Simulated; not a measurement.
# GdTe: frozen-core PAW against all-electron methods

```
Gd Te
1.0
     0.00000    3.11293    3.11293
     3.11293    0.00000    3.11293
     3.11293    3.11293    0.00000
Gd Te
1 1
Direct
  0.00000 0.00000 0.00000
  0.50000 0.50000 0.50000
```

Atom numbers follow the list: Gd1, Te2.

The cell is the one relaxed in the Materials Project (mp-574283), not relaxed further here; entries there can be hypothetical.

Semilocal functionals without a Hubbard term describe localised f shells poorly; where the shell is localised, the real material differs.

Other magnetic orders may lie lower; this is the state that the run reached.

Spin–orbit coupling is left out, though it moves levels of the heavy atoms by tenths of an eV or more.

Methods: DFT, PBE, PAW with the program's default frozen-core files, scalar-relativistic; DFT, PBE, all-electron PAW with datasets made for the crystal, scalar-relativistic; DFT, PBE, all-electron LAPW, scalar-relativistic.

For PAW: a Γ-centred 9×9×9 k mesh, Fermi–Dirac smearing of 0.05 eV, cutoff 420 eV, spin-polarised from start moments Gd1 7 μB. The crystal-made all-electron datasets (AE datasets) take a cutoff of 260 eV at this cell. LAPW targets a basis error of 1 meV/atom. The runs share mesh, smearing and spin set-up. Plane-wave (PAW) pressures include the program's estimate of the Pulay term.

Stress and pressure are positive in compression.

Levels count from the Fermi level.

```
                              quantity     PAW  AE datasets    LAPW
                        pressure (GPa)    0.94         0.97    0.97
               moment of the cell (μB)   6.822        6.816   6.816
highest filled spin-up level at Γ (eV)  -0.129       -0.123  -0.124
highest filled spin-up level at X (eV)  -1.729       -1.725  -1.725
  lowest empty spin-up level at X (eV)   1.424        1.431   1.431
highest filled spin-up level at W (eV)  -4.147       -4.145  -4.145
  lowest empty spin-up level at W (eV)   0.970        0.975   0.975
```

PAW's pressure differs from the LAPW value by -0.03 GPa.

Timing: 3 timed runs behind this (inputs of 2 atoms) took 34 to 75 s of wall time each, on one thread (processor not recorded). Launch command: `dft run input.yaml --threads 1 --pin off --max-ram 3072MiB --backend cpu --events-out ev --progress --plain --runs-dir out`. The program was a development build.
